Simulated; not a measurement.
Input and command of a calculation (plane waves; scalar-relativistic PAW potentials unless the input names others):

```yaml
crystal:
  lattice:
    - [-1.9855, 1.9855, 4.3645]
    - [1.9855, -1.9855, 4.3645]
    - [1.9855, 1.9855, -4.3645]
  atoms:
    - { symbol: Zr, position: [0.0, 0.0, 0.0] }
    - { symbol: Ga, position: [0.5, 0.5, 0.0] }
    - { symbol: Ga, position: [0.75, 0.25, 0.5] }
    - { symbol: Ga, position: [0.25, 0.75, 0.5] }
basis:
  ecutwfc: 420
kpoints:
  mp_grid: { grid: [14, 14, 14] }
hamiltonian:
  xc: pbe
scf:
  occupations: { method: gaussian, width: 0.1 }
  max_iter: 80
output:
  forces: true
  eigenvalues: true
  stress: true
total_charge: -6
```

```bash
dft run input.yaml --threads 1 --pin off --max-ram 2560MiB --backend cpu --events-out ev --progress --plain --runs-dir out
```

Abridged log:
```
Basis set: ecut = 420 eV, 1363 PW (Γ), exchange–correlation on 72×72×72 points (8 copies of the dense FFT grid, shifted against one another)
Bands: 35, of which v1, the nominal top of the filled ones, is band 29 counted from 1 (28 counted from 0)
Symmetry: 16 space group operations
k-points: 244 of 2744
SCF iter   1: F=—  HF=-15542.717336 eV  |F-HF|=—  |Δ(HF+E_count)|=         —  Δρ=1.30e0  dr2=6.96e2  ethr=1.77e-3  ⟨swp⟩=6.9  Hψ=40456  notcnv=0
SCF iter   2: F=—  HF=-15489.177564 eV  |F-HF|=—  |Δ(HF+E_count)|=    5.35e1  Δρ=5.91e-1  dr2=1.78e2  ethr=1.77e-3  ⟨swp⟩=4.0  Hψ=29242  notcnv=0  defer=297
SCF iter   3: F=—  HF=-15465.253380 eV  |F-HF|=—  |Δ(HF+E_count)|=    2.39e1  Δρ=3.25e-1  dr2=6.75e1  ethr=1.77e-3  ⟨swp⟩=3.1  Hψ=25469  notcnv=0  defer=366
SCF iter   4: F=—  HF=-15448.498806 eV  |F-HF|=—  |Δ(HF+E_count)|=    1.68e1  Δρ=1.68e-1  dr2=1.60e1  ethr=1.77e-3  ⟨swp⟩=3.3  Hψ=24987  notcnv=0  defer=360
SCF iter   5: F=—  HF=-15452.306129 eV  |F-HF|=—  |Δ(HF+E_count)|=    3.81e0  Δρ=1.65e-1  dr2=1.34e1  ethr=1.77e-3  ⟨swp⟩=3.3  Hψ=22476  notcnv=0  defer=341
SCF iter   6: F=—  HF=-15449.107919 eV  |F-HF|=—  |Δ(HF+E_count)|=    3.20e0  Δρ=1.00e-1  dr2=4.89e0  ethr=1.77e-3  ⟨swp⟩=3.1  Hψ=22759  notcnv=0  defer=340
SCF iter   7: F=—  HF=-15447.888701 eV  |F-HF|=—  |Δ(HF+E_count)|=    1.22e0  Δρ=6.07e-2  dr2=1.60e0  ethr=1.77e-3  ⟨swp⟩=2.5  Hψ=16658  notcnv=0  defer=332
SCF iter   8: F=—  HF=-15447.435370 eV  |F-HF|=—  |Δ(HF+E_count)|=   4.53e-1  Δρ=1.45e-2  dr2=1.19e-1  ethr=1.77e-3  ⟨swp⟩=2.4  Hψ=16336  notcnv=0  defer=328
SCF iter   9: F=—  HF=-15447.405014 eV  |F-HF|=—  |Δ(HF+E_count)|=   3.04e-2  Δρ=7.65e-3  dr2=3.31e-2  ethr=2.09e-4  ⟨swp⟩=2.4  Hψ=15904  notcnv=0  defer=329
SCF iter  10: F=—  HF=-15447.396924 eV  |F-HF|=—  |Δ(HF+E_count)|=   8.09e-3  Δρ=2.73e-3  dr2=3.86e-3  ethr=5.80e-5  ⟨swp⟩=2.1  Hψ=14543  notcnv=0  defer=327
SCF iter  11: F=—  HF=-15447.395722 eV  |F-HF|=—  |Δ(HF+E_count)|=   1.20e-3  Δρ=4.28e-4  dr2=7.69e-5  ethr=6.77e-6  ⟨swp⟩=2.0  Hψ=13778  notcnv=0  defer=327
SCF iter  12: F=—  HF=-15447.395704 eV  |F-HF|=—  |Δ(HF+E_count)|=   1.86e-5  Δρ=3.03e-5  dr2=4.59e-7  ethr=1.35e-7  ⟨swp⟩=2.0  Hψ=14312  notcnv=0  defer=327
SCF iter  13: F=-15447.395704 eV  HF=-15447.395704 eV  |F-HF|=4.45e-9  |Δ(HF+E_count)|=   1.09e-7  Δρ=3.61e-6  dr2=9.64e-9  ethr=1.75e-10  ⟨swp⟩=10.0  Hψ=43929  notcnv=0
SCF 1 converged in 13 iterations: F = -15447.395704 eV  dr2 = 9.64e-9
SCF converged after 13 iterations
Free energy (F): -15447.395704 eV
Harris-Foulkes:  -15447.395704 eV  (|F-HF|=4.45e-9)
Internal energy: -15447.378535 eV  (E = F + TS)
E sigma→0 (E₀):  -15447.387119 eV
Entropy (-TS):   -0.017169 eV (-4.292 meV/atom)
Fermi energy:    15.575107 eV
--- Forces (eV/Å), atoms counted from 1 ---
  atom   1  Zr     0.00000000     0.00000000     0.00000000
  atom   2  Ga     0.00000000     0.00000000     0.00000000
  atom   3  Ga     0.00000000     0.00000000     0.00000000
  atom   4  Ga     0.00000000     0.00000000     0.00000000
--- Stress (GPa, compression-positive) ---
      -38.694323       0.000000       0.000000
        0.000000     -38.694323       0.000000
        0.000000       0.000000     -38.357661
  P = ⅓ Tr σ = -38.5821 GPa (-385.821 kbar)
```

Question: What is wrong with this input?

Answer: The fault is a net charge on a solid that should be neutral, 6 electrons a cell too many, offset by a uniform background, so that energy and pressure hang on that convention (total_charge: not typed → -6, the first being the value of the sound run). Setting it back cures it. The run converged all the same, with a total energy on another zero, pressure -38.58 GPa (with the neutralising background of the charged cell), largest force 0.000 eV/Å, no gap on the mesh, so convergence alone doesn't show that an input is right. A reference run from the same start on usual settings converged with pressure 2.23 GPa, largest force 0.000 eV/Å, no gap on the mesh.

Time: 50 s on 1 thread of Arm Neoverse V2 (shared host), peak memory 0.65 GiB.